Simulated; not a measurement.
# NbIr: a minimum-energy path by PAW and LAPW

Aim: the energy along a path in NbIr (atoms 1 slide by one cell vector a), by PAW and LAPW. All periodic images move together. Both runs start alike, so that frozen cores can be judged against all electrons.

Method: DFT PBE, scalar-relativistic.

## 1. The structure to begin with

The cell holds 2 atoms (IrNb): a = 2.850 Å, b = 2.850 Å, c = 3.861 Å, α = 90.00°, β = 90.00°, γ = 90.00°.

Structure file:

```xyz
2
Lattice="2.8503 0.0000 0.0000 0.0000 2.8503 0.0000 0.0000 0.0000 3.8610" Properties=species:S:1:pos:R:3 pbc="T T T"
Nb    1.4252    1.4252    1.9305
Ir    0.0000    0.0000    0.0000
```

The geometry is a database entry used as it stands. It may stem from high pressure or temperature, or be incomplete, so it serves as a test cell.

## 2. PAW with frozen cores

input.yaml reads:

```yaml
crystal:
  lattice:
    - [2.850347435, 0.0, 0.0]
    - [0.0, 2.850347435, 0.0]
    - [0.0, 0.0, 3.861]
  atoms:
    - { symbol: Nb, position: [0.5, 0.5, 0.5] }
    - { symbol: Ir, position: [0.0, 0.0, 0.0] }
kpoints:
  mp_grid: { grid: [8, 8, 6] }
scf:
  occupations: { method: fermi_dirac, width: 0.05 }
hamiltonian:
  xc: pbe
  pseudopotentials: { kind: paw }
output:
  forces: true
neb:
  images: 3
  f_tol: 0.05
  max_iterations: 40
  relax_end_points: true
  final_atoms:
    - { symbol: Nb, position: [1.5, 0.5, 0.5] }
    - { symbol: Ir, position: [0.0, 0.0, 0.0] }
```

Launch:

```
$ dft run input.yaml --threads 4 --pin off --max-ram 4096MiB --backend cpu --events-out ev --progress --plain --runs-dir out
```

The log of the run, cut to the lines that bear on the results:

```text
Warning: neb: disabling space-group detection — the band's intermediate images generally break the endpoint symmetry, so no spatial operation reduces the k-mesh or symmetrises the density, except that a semilocal band can use its path's symmetry ahead of convergence; time reversal is [...]
Warning: between the path's two end points as given, atom 0 moves 2.850 Å, but a periodic copy of its final position lies 0.000 Å from its initial position (atoms with a nearer copy: 1). The path is placed between the positions as given. If the final geometry was wrapped back into the [...]
Pseudopotentials: kind: paw
Pseudopotential: Nb, paw, valence charge 13, recommended cutoff 420 eV (normal)
Pseudopotential: Ir, paw, valence charge 17, recommended cutoff 420 eV (normal)
Functional definition: PBE
[...]
parallel-image band execution: 3 concurrent image workers
NEB image 0
Crystal: 2 atoms, lattice volume = 31.369 Å³
Basis set: ecut = 420 eV, 625 PW (Γ), exchange–correlation on 40×40×54 points (8 copies of the dense FFT grid, shifted against one another)
Bands: 19, of which v1, the nominal top of the filled ones, is band 15 counted from 1 (14 counted from 0)
Symmetry: 1 space group operations
k-points: 196 of 384 (time reversal used)
[...]
SCF iter   1: F=—  HF=-16488.651705 eV  |F-HF|=—  |Δ(HF+E_count)|=         —  Δρ=6.81e-3  dr2=1.66e-2  ethr=1.77e-3  ⟨swp⟩=4.4  Hψ=14973  notcnv=0
[...]
NSCF: frozen V_eff on 196 k-points
NEB image 4
[...]
SCF iter   4: F=—  HF=-16488.651118 eV  |F-HF|=—  |Δ(HF+E_count)|=   2.56e-5  Δρ=8.10e-5  dr2=1.02e-6  ethr=1.79e-7  ⟨swp⟩=2.1  Hψ=4932  notcnv=0
[...]
NSCF: frozen V_eff on 196 k-points
NEB end point (image 0): max|allowed force component| = 2.768e-6 eV/Å (the criterion of neb.relax_end_points is 1.000e-2)
NEB end point (image 4): max|allowed force component| = 2.541e-6 eV/Å (the criterion of neb.relax_end_points is 1.000e-2)
NEB image 0, for its relaxation
[...]
NEB image 0, for its relaxation
[...]
NEB image 0, for its relaxation
[...]
NEB image 0, for its relaxation
[...]
NEB image 0, for its relaxation
[...]
NEB image 0, for its relaxation
[...]
NEB image 0, for its relaxation
[...]
NEB image 0, for its relaxation
[...]
NEB image 0
[...]
NSCF: frozen V_eff on 196 k-points
NEB end point (image 0): relaxed in 52 SCF iterations, 0.000000 eV lower, largest move of an atom 0.000 Å; tested for a saddle point, 0 escaped on the way
NEB image 4, for its relaxation
[...]
NEB image 4, for its relaxation
[...]
NEB image 4, for its relaxation
[...]
NEB image 4, for its relaxation
[...]
NEB image 4, for its relaxation
[...]
NEB image 4, for its relaxation
[...]
NEB image 4, for its relaxation
[...]
NEB image 4, for its relaxation
[...]
NEB image 4
[...]
NSCF: frozen V_eff on 196 k-points
NEB end point (image 4): relaxed in 52 SCF iterations, 0.000000 eV lower, largest move of an atom 0.000 Å; tested for a saddle point, 0 escaped on the way
NEB image 1
Symmetry: 4 space group operations
[...]
NEB image 2
[...]
[...]
```

## 3. The output, continued: atoms 1 slide by one cell vector a

The log, continued, cut to the lines that bear on the results:

```text
[...]
NEB image 3
[...]
NEB iter   1: max|band force component| = 9.440e-8 eV/Å  barrier→ = 2.9918 eV  barrier← = 2.9918 eV  CI = image 2  Δτ_max = 0.0000 Å  (42 SCF iters)
[...]
NEB iter   2: max|band force component| = 2.519e-9 eV/Å  barrier→ = 2.9918 eV  barrier← = 2.9918 eV  CI = image 2  Δτ_max = 0.0000 Å  (136 SCF iters)
SCF converged after 6 iterations
Free energy (F): -16485.659290 eV
[...]
E sigma→0 (E₀):  -16485.652585 eV
Entropy (-TS):   -0.013409 eV (-6.704 meV/atom)
Fermi energy:    22.491032 eV
[...]
--- Forces (eV/Å), atoms counted from 1 ---
  atom   1  Nb    -0.00000000     0.00000000    -0.00000000
  atom   2  Ir    -0.00000000     0.00000000     0.00000000
[...]
--- Band table (eV; the first three rows and the last of 196) ---
[...]
  forward barrier  = 2.991829 eV
  backward barrier = 2.991829 eV
  lagrangian_above_aufbau_ev (what the smearing adds, to first order; not taken off the barriers): saddle image -0.006094 eV, end points -0.011241 and -0.011241 eV
  climbing image's point = a first-order saddle point (lowest curvatures found: -21.29 and 27.13 eV/Å²)
  energies are F+E_penalty+E_count in eV, relative to image 0
  image     s (Å)  Δ vs image 0  max|band force component| (eV/Å)
      0    0.0000      0.000000                                 —
      1    0.5039      1.351579                          2.034e-9
  *   2    1.0078      2.991829                          2.519e-9
      3    1.5116      1.351579                          1.198e-9
      4    2.0155      0.000000                                 —
  saddle-point geometry (image 2):
  cell:  # Å, volume = 31.3686 Å³
    - [2.850347435, 0.0, 0.0]
    - [0.0, 2.850347435, 0.0]
    - [0.0, 0.0, 3.861]
  atoms:
    - { symbol: Nb, position: [1.0, 0.5, 0.49999999999999994] }
    - { symbol: Ir, position: [0.0, 0.0, 0.0] }
```

Run time: 2.8 min. Hardware: 4 threads of Arm Neoverse N1, shared host; peak memory 0.88 GiB.

## 4. What the band shows

The 3 inner images lie between the fixed ends 0 and 4. Energy is taken from image 0, and the path length is the program's own coordinate along the band.

```tsv
image	path (Å)	energy (eV)	Nb1 x y z (Å)	Ir2 x y z (Å)	band force (eV/Å)
0	0.000	0.0000	1.43 1.43 1.93	0.00 0.00 0.00	-
1	0.504	1.3516	2.14 1.43 1.93	0.00 0.00 0.00	0.000
2*	1.008	2.9918	2.85 1.43 1.93	0.00 0.00 0.00	0.000
3	1.512	1.3516	3.56 1.43 1.93	0.00 0.00 0.00	0.000
4	2.015	0.0000	4.28 1.43 1.93	0.00 0.00 0.00	-
```

The star marks the climbing image.

image, energy (eV) and a bar:
```
        0      0.000 
        1      1.352 ##############
        2      2.992 ##############################
        3      1.352 ##############
        4      0.000
```

The band as a trajectory file:

```xyz
2
Lattice="2.850 0.000 0.000 0.000 2.850 0.000 0.000 0.000 3.861" Properties=species:S:1:pos:R:3 pbc="T T T" image=0 dE=0.0000
Nb    1.425    1.425    1.930
Ir    0.000    0.000    0.000
2
Lattice="2.850 0.000 0.000 0.000 2.850 0.000 0.000 0.000 3.861" Properties=species:S:1:pos:R:3 pbc="T T T" image=1 dE=1.3516
Nb    2.138    1.425    1.930
Ir    0.000    0.000    0.000
2
Lattice="2.850 0.000 0.000 0.000 2.850 0.000 0.000 0.000 3.861" Properties=species:S:1:pos:R:3 pbc="T T T" image=2 dE=2.9918
Nb    2.850    1.425    1.930
Ir    0.000    0.000    0.000
2
Lattice="2.850 0.000 0.000 0.000 2.850 0.000 0.000 0.000 3.861" Properties=species:S:1:pos:R:3 pbc="T T T" image=3 dE=1.3516
Nb    3.563    1.425    1.930
Ir    0.000    0.000    0.000
2
Lattice="2.850 0.000 0.000 0.000 2.850 0.000 0.000 0.000 3.861" Properties=species:S:1:pos:R:3 pbc="T T T" image=4 dE=0.0000
Nb    4.276    1.425    1.930
Ir    0.000    0.000    0.000
```

## 5. Full-potential LAPW

input.yaml, as its differences from that of step 2:

```diff
@@ -14,3 +14,3 @@
   xc: pbe
-  pseudopotentials: { kind: paw }
+  pseudopotentials: { kind: all_electron, lapw: { basis_error: 0.001 } }
 output:
```

Launch:

```
$ dft run input.yaml --threads 4 --pin off --max-ram 4096MiB --backend cpu --events-out ev --progress --plain --runs-dir out
```

The log of the run, cut to the lines that bear on the results:

```text
Warning: neb: disabling space-group detection — the band's intermediate images generally break the endpoint symmetry, so no spatial operation reduces the k-mesh or symmetrises the density, except that a semilocal band can use its path's symmetry ahead of convergence; time reversal is [...]
Warning: between the path's two end points as given, atom 0 moves 2.850 Å, but a periodic copy of its final position lies 0.000 Å from its initial position (atoms with a nearer copy: 1). The path is placed between the positions as given. If the final geometry was wrapped back into the [...]
LAPW: plane waves up to 8.427 Å⁻¹, error target 1.0e-3 eV per atom; small_component_spin mean_spin; Nb in spheres of 1.325 Å, 29 of its electrons in bands, Dirac shells []; Ir in spheres of 1.382 Å, 41 of its electrons in bands, Dirac shells []
[...]
Pseudopotentials: kind: all_electron
Pseudopotential: Nb, LAPW, valence charge 29, Koelling and Harmon's equation, gaussian nucleus
Pseudopotential: Ir, LAPW, valence charge 41, Koelling and Harmon's equation, gaussian nucleus
[... 1 set-up line as earlier in the session ...]
[...]
parallel-image band execution: 3 concurrent image workers
[...]
the basis was enlarged: its passes take 539.4 KiB over the memory plan, 2 of 2 planned eigensolver slots
[...]
NEB iter   1: max|band force component| = 1.222e-14 eV/Å  barrier→ = 2.9909 eV  barrier← = 2.9909 eV  CI = image 2  Δτ_max = 0.0000 Å  (60 SCF iters)
NEB image 1
[...]
NEB image 2
[...]
NEB image 3
[...]
NEB image 1
NSCF: frozen V_eff on 196 k-points
NEB image 3
NSCF: frozen V_eff on 196 k-points
NEB image 2
NSCF: frozen V_eff on 196 k-points
the search or the solves at the SCF's close seem to have found levels that the self-consistency loop had missed (the run counts 1). By its estimate they hold under 1e-12 electrons; where the run keeps them, the occupations were computed again with them
NEB image 2, as the band closes
[...]
NEB point 1 about image 2
[...]
NEB point 2 about image 2
[...]
NEB point 3 about image 2
the walk goes on from step 1 on a new basis, cutoff 395.6 eV. Why: the LAPW basis doesn't serve this geometry: the muffin-tin spheres of Nb and Ir overlap: the atoms stand 2.323 Å apart, and the radii add up to 2.328 Å
parallel-image band execution: 3 concurrent image workers
```

## 6. The log goes on: atoms 1 slide by one cell vector a, LAPW in place of PAW files

Output, continued, cut to the lines that bear on the results:

```text
NEB end point (image 0): relaxed in 65 SCF iterations, -0.000000 eV lower, largest move of an atom 0.000 Å; tested for a saddle point, 0 escaped on the way
NEB end point (image 4): relaxed in 65 SCF iterations, 0.000000 eV lower, largest move of an atom 0.000 Å; tested for a saddle point, 0 escaped on the way
NEB image 0
Basis set: ecut = 395.6260663906311 eV, 553 PW (Γ), exchange–correlation at level 2
[...]
the basis was enlarged: its passes take 7.1 MiB over the memory plan, 4 of 4 planned eigensolver slots
[...]
NSCF: frozen V_eff on 196 k-points
the basis was enlarged: its passes take 7.2 MiB over the memory plan, 4 of 4 planned eigensolver slots
NEB image 4
[...]
the basis was enlarged: its passes take 7.1 MiB over the memory plan, 4 of 4 planned eigensolver slots
[...]
  forward barrier  = 2.990933 eV
  backward barrier = 2.990933 eV
  lagrangian_above_aufbau_ev (what the smearing adds, to first order; not taken off the barriers): saddle image -0.006111 eV, end points -0.011221 and -0.011221 eV
  climbing image's point = a first-order saddle point (lowest curvatures found: -21.31 and 27.12 eV/Å²)
  energies are F+E_penalty+E_count in eV, relative to image 0
  image     s (Å)  Δ vs image 0  max|band force component| (eV/Å)
      0    0.0000      0.000000                                 —
      1    0.5039      1.351203                          2.084e-7
  *   2    1.0078      2.990933                         4.872e-12
      3    1.5116      1.351203                          2.094e-7
      4    2.0155      0.000000                                 —
  saddle-point geometry (image 2):
  cell:  # Å, volume = 31.3686 Å³
    - [2.850347435, 0.0, 0.0]
    - [0.0, 2.850347435, 0.0]
    - [0.0, 0.0, 3.861]
  atoms:
    - { symbol: Nb, position: [1.0, 0.5, 0.49999999999999994] }
    - { symbol: Ir, position: [0.0, 0.0, 0.0] }
```

It took 73 min on 4 threads of Arm Neoverse N1, shared host; peak memory 3 GiB.

## 7. What the band shows

Images 0 and 4 are the ends. Energies count from image 0; the path length is the program's own measure over all atoms.

```tsv
image	path (Å)	energy (eV)	Nb1 x y z (Å)	Ir2 x y z (Å)	band force (eV/Å)
0	0.000	0.0000	1.43 1.43 1.93	0.00 0.00 0.00	-
1	0.504	1.3512	2.14 1.43 1.93	0.00 0.00 0.00	0.000
2*	1.008	2.9909	2.85 1.43 1.93	0.00 0.00 0.00	0.000
3	1.512	1.3512	3.56 1.43 1.93	0.00 0.00 0.00	0.000
4	2.015	0.0000	4.28 1.43 1.93	0.00 0.00 0.00	-
```

The star marks the climbing image.

image, energy (eV) and a bar:
```
        0      0.000 
        1      1.351 ##############
        2      2.991 ##############################
        3      1.351 ##############
        4      0.000
```

## 8. Outcome

```
                          quantity                  value
             PAW: barrier forwards               2.992 eV
            PAW: barrier backwards               2.992 eV
 PAW: second end relative to first               0.000 eV
                PAW: highest image  2 of 0 to 4, climbing
              PAW: band iterations                      2
            LAPW: barrier forwards               2.991 eV
           LAPW: barrier backwards               2.991 eV
LAPW: second end relative to first               0.000 eV
               LAPW: highest image  2 of 0 to 4, climbing
             LAPW: band iterations                      2
```

**Reading.** PAW: The barrier from the first end is 2.99 eV, 116 times kT at 300 K. The two ends lie within 1 meV of each other. One curvature at the top is negative and the next is not: a first-order saddle point. LAPW: The top lies 2.99 eV above the first end, or 116 kT at room temperature. The program found one negative curvature at the climbing image, so it is a first-order saddle. The highest points differ by 1 meV between the methods. Since every periodic image moves, this is not the barrier of a lone defect. LAPW took about 26 times as long as PAW (73 min against 2.8 min, on a shared host and with the outputs that each input asks for).
